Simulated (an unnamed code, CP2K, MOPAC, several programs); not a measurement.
Energy against volume for a 4-atom cell of BaAlGeH (P3m1) from a materials database, at fixed shape and fractional coordinates, computed by several methods (PBE and r2SCAN, where shown, with plane waves in the unnamed code); the cell shown is that of r2SCAN. With free coordinates or axes held, a curve is too stiff, and on another method's shape its minimum isn't the method's own volume. It is trigonal, P3m1 (No. 156); a = 4.346 Å, c = 5.260 Å in the conventional setting, 21.52 Å³ an atom. Ba has 3 H at 2.61 Å and 6 Ge at 3.46–3.82 Å; Al has 1 H at 1.72 Å and 3 Ge at 2.55 Å; Ge has 3 Al at 2.55 Å and 6 Ba at 3.46–3.82 Å; H has 1 Al at 1.72 Å and 3 Ba at 2.61 Å. Calculated for a static, non-magnetic cell. Energies count from each curve's lowest point; fits are third-order Birch-Murnaghan.

```cif
data_structure
_symmetry_space_group_name_H-M 'P3m1'
_symmetry_Int_Tables_number 156
_cell_length_a 4.3465
_cell_length_b 4.3465
_cell_length_c 5.2603
_cell_angle_alpha 90.000
_cell_angle_beta 90.000
_cell_angle_gamma 120.000
_cell_volume 86.06
loop_
_atom_site_label
_atom_site_type_symbol
_atom_site_symmetry_multiplicity
_atom_site_Wyckoff_symbol
_atom_site_fract_x
_atom_site_fract_y
_atom_site_fract_z
_atom_site_occupancy
Ba1 Ba 1 b 0.33333 0.66667 0.10176 1
Al1 Al 1 a 0.00000 0.00000 0.64148 1
Ge1 Ge 1 c 0.66667 0.33333 0.55428 1
H1 H 1 a 0.00000 0.00000 0.96848 1
```

PM7 (MOPAC), on the shape of the cell shown, as a cluster of 72 atoms at the zone centre:
```
V (Å³/atom)  E (meV/atom)
     18.934         26.52
     20.225          0.00
     21.516         40.97
     22.807        111.01
     24.098        215.60
```
The points scatter about a smooth fit, so no fit is quoted.

light PBE (260 eV, its own mesh), on the shape of the cell shown:

| V (Å³/atom) | E (meV/atom) |
| --- | --- |
| 19.795 | 33.96 |
| 20.655 | 4.74 |
| 21.516 | 1.09 |
| 22.377 | 0.00 |
| 23.237 | 14.25 |
| 24.098 | 24.07 |

The points scatter about a smooth fit, as a low cutoff and a light mesh can make them, so no fit is quoted.

Problem. r2SCAN, on the shape of its own relaxed cell, gives

| V (Å³/atom) | E (meV/atom) |
| --- | --- |
| 20.225 | 14.76 |
| 20.870 | 3.51 |
| 21.516 | 0.00 |
| 22.161 | 3.11 |
| 22.807 | 11.89 |

What equilibrium volume and bulk modulus follow?

Solution. V₀ = 21.52 Å³ an atom and B₀ = 55 GPa.

Problem. PBE, on the shape of its own relaxed cell, gives
```csv
V (Å³/atom),E (meV/atom)
20.366,13.57
21.016,3.19
21.666,0.00
22.316,2.92
22.966,11.05
```
What equilibrium volume and bulk modulus follow?

Solution. V₀ = 21.66 Å³ an atom and B₀ = 50 GPa.

PBE/SZV (CP2K), on the shape of the cell shown:

| V (Å³/atom) | E (meV/atom) |
| --- | --- |
| 18.934 | 240.66 |
| 20.225 | 120.89 |
| 21.516 | 48.63 |
| 22.807 | 11.42 |
| 24.098 | 0.00 |

The lowest point is an end point, so the minimum isn't bracketed.

Wall time of the runs, where recorded: PBE single point in the unnamed code (11 runs, 4 atoms), 0.72 to 2.3 s each on 2 threads; r2SCAN single point in the unnamed code (5 runs, 4 atoms), 4.8 to 5.2 s each on 2 threads. They ran on Arm Neoverse V2. Each time covers all that its run computed. The hosts were shared with other jobs. The unnamed code was a development build.
